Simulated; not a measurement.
**InP: how the free axis answers a strain**

InP, P6_3mc, a = 4.206 Å, c = 6.905 Å. This isn't the usual stable structure of the compound. The program: PBE, PAW, 420 eV, Γ-centred 12×12×6 mesh on 4 atoms, Gaussian smearing 0.02 eV; no spin polarisation. Series: uniaxial strain along a, with b, c and atoms relaxed; x is the strain in per cent. y is the change of c in per cent of 6.905 Å.

| x (%) | y (%) |
| --- | --- |
| -3.0 | ? |
| -1.5 | 0.23 |
| 0.0 | 0.00 |
| 1.5 | -0.27 |
| 3.0 | -0.54 |

Task: Fit y = c1 x + c2 x² to the other rows, say what c1 measures, and predict the missing y.

Result: Least squares on the rows shown. y = −0.1642 x − 0.005657 x². So −c1 = 0.164 is Poisson's ratio for this pair of axes. Along b the same runs (not shown) give 0.03. At x = -3.0 the fit asked for gives 0.44 %. The run gave 0.48 %, so the fit is 0.04 % too low, a small miss on the scale of the series. The form still works here, 33 % of the fitted range beyond its end.

Run times: 10 of the runs behind this (inputs of 4 atoms) took 14 s to 4.2 min of wall time each (median 84 s), on one thread of AMD EPYC 7R43 (Zen 3) or Intel Xeon Platinum 8488C (Sapphire Rapids). The hosts were shared, so the times are rough. The program was a development build.
